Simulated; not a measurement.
Here is a calculation.

File input.yaml:

```yaml
crystal:
  lattice:
    - [-2.02712119, 2.02712119, 5.00636848]
    - [2.02712119, -2.02712119, 5.00636848]
    - [2.02712119, 2.02712119, -5.00636848]
  atoms:
    - { symbol: Gd, position: [0.0, 0.0, 0.0], spin: 7.0, spin_axis: [7.0, 0.0, 0.0] }
    - { symbol: Rh, position: [0.25, 0.75, 0.5], spin: 0.6, spin_axis: [0.6, 0.0, 0.0] }
    - { symbol: Rh, position: [0.75, 0.25, 0.5], spin: 0.6, spin_axis: [0.6, 0.0, 0.0] }
    - { symbol: Si, position: [0.37686628, 0.37686628, 0.0] }
    - { symbol: Si, position: [0.62313372, 0.62313372, 0.0] }
hamiltonian:
  xc: pbesol
  pseudopotentials: { kind: paw_fr }
magnetization:
  noncollinear: true
  spin_orbit: true
kpoints:
  mp_grid: { grid: [7, 7, 7] }
  band_path:
    path:
      - [[0.0, 0.0, 0.0], [-0.5, 0.5, 0.0], [-0.5, 0.5, -0.0819754498], [-0.2909877249, 0.2909877249, -0.2909877249], [0.0, 0.0, 0.0], [0.5, 0.5, -0.5], [0.2909877249, 0.7090122751, -0.7090122751], [0.0, 0.5, -0.5], [-0.25, 0.75, -0.25], [0.0819754498, 0.9180245502, -0.5], [0.5, 0.5, -0.5]]
      - [[-0.5, 0.5, 0.0], [-0.25, 0.75, -0.25]]
    npoints: 14
scf:
  occupations: { method: fermi_dirac, width: 0.05 }
  n_extra_bands: 12
output:
  forces: true
  stress: true
  eigenvalues: true
  fatbands: true
  write_density: true
  write_potential: true
  elf: true
  volumetric_format: npy
```

Potentials or basis: built-in PAW.

Command:

```sh
$ dft run input.yaml --threads 2 --pin off --max-ram 5632MiB --backend cpu --events-out ev --progress --plain --runs-dir out
```

**Question.** Predict the band gap on the k mesh.

**Answer.** None (metal or under the smearing width).

**Question.** What does it give for the largest force?

**Answer.** 0.065 eV/Å.

**Question.** What does it give for the absolute moment?

**Answer.** 7.11 μB per cell.

Levels at the corners of the path, in eV from the Fermi level:
| point | band 58 | band 59 | band 60 | band 61 | band 62 | band 63 | band 64 | band 65 |
| --- | --- | --- | --- | --- | --- | --- | --- | --- |
| Γ | -0.75 | -0.75 | -0.70 | -0.27 | -0.03 | 0.00 | 0.53 | 0.56 |
| X | -1.53 | -1.49 | -1.33 | -1.24 | 0.52 | 0.55 | 0.66 | 0.72 |
| Y | -1.27 | -1.13 | -0.82 | -0.67 | 0.53 | 0.54 | 0.65 | 0.70 |
| S | -0.10 | -0.04 | 0.16 | 0.24 | 0.37 | 0.68 | 0.68 | 0.73 |
| Γ | -0.75 | -0.75 | -0.70 | -0.27 | -0.03 | 0.00 | 0.53 | 0.56 |
| Z | -0.09 | -0.03 | 0.00 | 0.17 | 0.66 | 0.70 | 0.77 | 1.03 |
| S1 | -0.10 | -0.04 | 0.16 | 0.24 | 0.37 | 0.68 | 0.68 | 0.73 |
| N | -1.51 | -1.33 | -0.22 | 0.08 | 0.60 | 0.67 | 0.72 | 0.98 |
| P | -1.55 | -1.55 | -1.29 | -1.29 | 0.60 | 0.65 | 0.66 | 0.66 |
| Y1 | -1.27 | -1.13 | -0.82 | -0.67 | 0.53 | 0.54 | 0.65 | 0.70 |
| Z | -0.09 | -0.03 | 0.00 | 0.17 | 0.66 | 0.70 | 0.77 | 1.03 |
| X | -1.53 | -1.49 | -1.33 | -1.24 | 0.52 | 0.55 | 0.66 | 0.72 |
| P | -1.55 | -1.55 | -1.29 | -1.29 | 0.60 | 0.65 | 0.66 | 0.66 |

Caveat: without U or exact exchange the f levels are misplaced, which can close gaps and shift moments and volumes; the PAW data sets come from PBE, with cores solved anew for the run's functional, which leaves a small shift of forces and pressure. The state reached can hang on the start; a lower one may exist.

The PBEsol band structure with spin-orbit coupling behind this (5 atoms in its input) needed 4.2 min on 2 threads of Intel Xeon Platinum 8259CL (Skylake/Cascade Lake), with a peak memory of 1.5 GiB. The host was shared, and the program was a development build.
